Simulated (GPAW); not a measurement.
Runs of GPAW 26.7.0 on HfCuSi2. Symmetry: P4/nmm, No. 129, tetragonal system. Conventional cell: a = 3.661 Å, b = 3.661 Å, c = 8.964 Å, α = 90.00°, β = 90.00°, γ = 90.00°. Hf (site symmetry 4mm) is surrounded by 8 Si at 2.73 to 2.79 Å and 4 Cu at 3.01 Å. Cu (site symmetry -4m2) is surrounded by 4 Si at 2.38 Å and 4 Cu at 2.59 Å. Around Si (site symmetry 4mm) lie 4 Cu at 2.38 Å and 4 Hf at 2.73 Å. Around Si (site symmetry -4m2) lie 4 Si at 2.59 Å and 4 Hf at 2.79 Å. The cell comes from a database or a generator and needn't be the stable form of this composition.

```csv
task,level,spin,U,k mesh,band path,band points,spin axis theta (degrees),spin axis phi (degrees),soc after scf,pressure (GPa),largest force (eV/Å)
band structure,PBEsol+U,off,Cu d U = 3 eV,5 × 5 × 3,"GXMGZRAZ,XR,MA",80,-,-,-,-0.7,0.32
single point,PBEsol,off,-,7 × 7 × 3,-,-,-,-,-,-0.7,0.29
band structure,PBEsol+U,off,Cu d U = 6 eV,5 × 5 × 3,"GXMGZRAZ,XR,MA",80,-,-,-,-0.6,(a)
band structure,PBEsol+U,off,Cu d U = 2 eV,5 × 5 × 3,"GXMGZRAZ,XR,MA",80,-,-,-,-0.7,0.31
band structure,PBEsol,"SOC, no magnetisation",-,7 × 7 × 3,"GXMGZRAZ,XR,MA",80,54.7,45,second variation,-0.7,0.29
```

Alike in all rows: potentials or basis PAW data sets generated in the run's folder for this functional, pw; cell as given; cutoff (eV) 600; smearing fermi-dirac 0.05 eV.

Problem. Fill in the values left out.

Solution. (a) 0.38.

Caveats: with these Cu and Au data sets, volumes or pressures lay over 1.5 % or 2 GPa off other programs in two to four cells of ten; U without spin polarisation on a metal has little footing (some runs); the U is typed as a test and isn't derived for this compound (some runs); spin-orbit coupling was added after a scalar SCF, so levels and gaps hold it while energy, forces, pressure and moments don't (some runs).

Not every run made on this cell is shown here.

Wall time of the runs with 8 atoms in the input: PBEsol single point, 2.3 min on one thread of Arm Neoverse V1; PBEsol+U band structure (3 runs), 4.4 to 4.8 min each on one thread of Intel Xeon Platinum 8488C (Sapphire Rapids); PBEsol band structure, 7.6 min on one thread of Intel Xeon Platinum 8259CL (Skylake/Cascade Lake). This isn't a like-for-like benchmark. The hosts were shared with other jobs, which can slow a run.
